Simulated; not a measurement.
Method: DFT PBE, scalar-relativistic, plane waves, PAW. Settings: cutoff 420 eV, Γ-centred meshes spaced at most about 0.3 Å⁻¹, and about 0.25 Å⁻¹ or finer for metals (2π included), Gaussian smearing. No spin polarisation.

Temperature and zero-point effects are left out.

Question: Order these relaxed structures of Al₃Pt₂ by energy, lowest first, with the energy over the lowest of them.
A.

```xyz
5
Lattice="4.0428 0.0000 0.0000 0.0000 4.0428 0.0000 0.0000 0.0000 5.4148" Properties=species:S:1:pos:R:3 pbc="T T T"
Al    2.0214    0.0000    2.7074
Al    0.0000    2.0214    2.7074
Al    2.0214    2.0214    0.0000
Pt    0.0000    0.0000    1.2715
Pt    0.0000    0.0000    4.1433
```

B.

```xyz
5
Lattice="1.4705 0.8490 10.3382 -1.4705 0.8490 10.3382 0.0000 -1.6980 10.3382" Properties=species:S:1:pos:R:3 pbc="T T T"
Al    0.0000    0.0000    0.0000
Al    0.0000    0.0000    6.3091
Al    0.0000    0.0000   24.7054
Pt    0.0000    0.0000   12.3654
Pt    0.0000    0.0000   18.6491
```

C.

```xyz
5
Lattice="3.9606 0.0000 0.0000 -1.9803 3.4300 0.0000 0.0000 0.0000 7.9135" Properties=species:S:1:pos:R:3 pbc="T T T"
Al    0.0000    2.2867    5.2675
Al    0.0000    2.2867    2.6460
Al    0.0000    2.2867    0.0000
Pt    0.0000    0.0000    3.9567
Pt    1.9803    1.1433    0.0000
```

Answer: B (0 meV/atom), A (182 meV/atom), C (582 meV/atom). Forms: B R-3m; A P4/mmm; C P-6m2. Counting all near atoms (those within 1.25 times the shortest distance at each site; a plus sign parts nearer from farther groups; a slash parts the counts of unlike sites): B has Al 12/6+6, Pt 6+6; A has Al 4+4/16, Pt 5+1; C has Al 3+2/5, Pt 3/6. All come from invented guesses. The lowest form computed isn't among them: it has space group P-3m1 (No. 164), 16.3 Å³/atom, is reached from a Materials Project cell and lies 0.34 eV/atom below the best shown.

These runs have no spin–orbit coupling, which can matter for Pt. Cells relaxed within their symmetry can be saddle points. Some types were kept out of the candidates beforehand, so the set may lack a known form.
